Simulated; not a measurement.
**Phonon dispersion of HfS$_{3}$**

Computed with DFT PBE, scalar-relativistic, plane waves, PAW. Settings: 420 eV plane-wave cutoff, Γ-centred 6×8×4 mesh, fixed occupations. No spin polarisation. Phonons by linear response, acoustic sum rule imposed.

Equilibrium structure at this level:
```
Hf S
1.0
     5.15389    0.00000    0.05019
     0.00000    3.61871    0.00000
    -1.00417    0.00000    9.85367
Hf S
2 6
Direct
  0.77473 0.75000 0.64034
  0.22527 0.25000 0.35966
  0.40111 0.75000 0.20184
  0.59889 0.25000 0.79816
  0.74153 0.25000 0.45162
  0.25847 0.75000 0.54838
  0.00557 0.25000 0.79873
  0.99443 0.75000 0.20127
```

It was relaxed at this level from a Materials Project cell. Spin–orbit coupling is left out, which matters for heavy elements. The q mesh is coarse, so values between its points are rough. The run warned that its linear response isn't converged on this k mesh, so dielectric tensors, Born charges and infrared intensities are rough, and the frequencies may be too. No dispersion correction is applied, so modes and constants that involve weak contacts between layers, chains or molecules come out too soft.

Force constants from linear response on a 1×2×1 q mesh.

(1) Is the structure dynamically stable on this mesh?

(2) Give the frequencies (cm⁻¹; i marks imaginary ones) at the irreducible q points, in fractions of the reciprocal vectors, the Γ row without the LO field.

## Answers

(1) Yes, on this mesh: no mode is imaginary. Between the mesh points the interpolation dips to 16i cm⁻¹.

(2)
```
                 q  star                                                                                frequencies
 0.000 0.000 0.000     1      0 0 0 63 73 84 89 106 112 114 200 200 217 220 224 245 246 250 251 307 308 328 509 510
0.000 -0.500 0.000     1  68 68 87 87 90 90 144 144 214 214 219 219 222 222 247 247 277 277 285 285 304 304 500 500
```

Run time: the PBE phonon run behind this took 41 min (wall time) on one thread of AMD EPYC 9R45 (Zen 5), with a peak memory of 2.1 GiB. The command was `dft run input.yaml --threads 1 --pin off --max-ram 2560MiB --backend cpu --events-out ev --progress --plain --runs-dir out`. The host was shared, so the time is rough. The program was a development build.
